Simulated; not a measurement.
Input of a run:

input.yaml

```yaml
crystal:
  lattice:
    - [3.355, 0.0, 0.0]
    - [-1.6775, 2.9055152297, 0.0]
    - [0.0, 0.0, 6.134]
  atoms:
    - { symbol: Se, position: [0.6666666667, 0.3333333333, 0.75] }
    - { symbol: Se, position: [0.3333333333, 0.6666666667, 0.25] }
    - { symbol: V, position: [0.0, 0.0, 0.0], spin: 2.0 }
hamiltonian:
  xc: lda
  pseudopotentials: { kind: paw }
  hubbard: { sites: [{ species: V, l: d, u_eff: 3.0 }] }
magnetization:
  spin_polarized: true
kpoints:
  mp_grid: { grid: [9, 9, 5] }
scf:
  occupations: { method: fermi_dirac, width: 0.05 }
output:
  forces: true
  stress: true
  eigenvalues: true
relax:
  f_tol: 0.01
  max_steps: 40
  cell: { stress_tol: 0.05 }
```

Potentials or basis: built-in PAW.

Run with:

```console
$ dft run input.yaml --threads 2 --pin off --max-ram 5632MiB --backend cpu --events-out ev --progress --plain --runs-dir out
```

Task: Estimate the relaxed volume.

Result: 19.33 Å³/atom.

Task: What does it give for the relaxed cell?

Result: a = 3.350 Å, b = 3.520 Å, c = 5.780 Å, α = 90.00°, β = 90.46°, γ = 121.70°.

The path:
```
step  energy change (eV)  largest force (eV/Å)  volume (Å³)
   1              0.0000                0.2507        59.79
   2             -0.0263                0.0962        57.76
   3             -0.0284                0.0114        58.45
   4             -0.0298                0.0061        58.25
   5             -0.0298                0.0096        58.12
   6             -0.0298                0.0000        58.15
   7             -0.0296                0.0001        58.15
   8             -0.0339                0.0818        58.15
   9             -0.0508                0.1081        58.31
  10             -0.0579                0.1021        58.05
  11             -0.0592                0.0057        57.97
  12             -0.0592                0.0031        58.00
  13             -0.0595                0.0030        58.00
  14             -0.0595                0.0030        58.00
```

Caveat: the magnetic or orbital state may not be the lowest; the plane-wave basis is chosen anew once the cell has moved, so the energies of steps on either side of that aren't comparable; the PAW data sets come from PBE, with cores solved anew for the run's functional, which leaves a small shift of forces and pressure. Zero-point motion and thermal expansion aren't in these numbers.
